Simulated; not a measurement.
# Two runs on LaHg

The cell is COD entry 1523850, as deposited and not checked against the literature; nothing was relaxed.

First run: DFT, PBEsol, PAW with the program's default frozen-core files, scalar-relativistic.

Command: `dft run input.yaml --threads 1 --pin off --max-ram 2048MiB --backend cpu --events-out ev --progress --plain --runs-dir out` The run took 4.2 s on 1 thread of Intel(R) Xeon(R) 6975P-C (Granite Rapids) (shared host), peak memory 0.51 GiB.

```yaml
crystal:
  lattice:
    - [3.837, 0.0, 0.0]
    - [0.0, 3.837, 0.0]
    - [0.0, 0.0, 3.837]
  atoms:
    - { symbol: La, position: [0.5, 0.5, 0.5] }
    - { symbol: Hg, position: [0.0, 0.0, 0.0] }
kpoints:
  mp_grid: { grid: [11, 11, 11] }
  band_path:
    path:
      - [0.0, 0.0, 0.0]
      - [0.0, 0.5, 0.0]
      - [0.5, 0.5, 0.0]
      - [0.0, 0.0, 0.0]
      - [0.5, 0.5, 0.5]
      - [0.0, 0.5, 0.0]
      - [0.5, 0.5, 0.5]
      - [0.5, 0.5, 0.0]
    npoints: 5
scf:
  occupations: { method: fermi_dirac, width: 0.08 }
hamiltonian:
  xc: pbesol
  pseudopotentials: { kind: paw }
output:
  forces: true
  stress: true
  eigenvalues: true
  efg: { contact_densities: true }
```

Result: converged; pressure 0.07 GPa; 6 SCF iterations.

Spin–orbit coupling is left out, though it moves levels of the heavy atoms by tenths of an eV or more.

The input is then changed:

```diff
@@ -24,5 +24,5 @@
 hamiltonian:
   xc: pbesol
-  pseudopotentials: { kind: paw }
+  pseudopotentials: { kind: paw_fr }
 output:
   forces: true
@@ -30,3 +30,10 @@
   eigenvalues: true
   efg: { contact_densities: true }
+  write_density: true
+  write_potential: true
+  elf: true
+  volumetric_format: npy
+magnetization:
+  noncollinear: true
+  spin_orbit: true
```

(1) What does the second run give?

## Answers

(1) It converged; pressure -0.49 GPa; 9 SCF iterations.
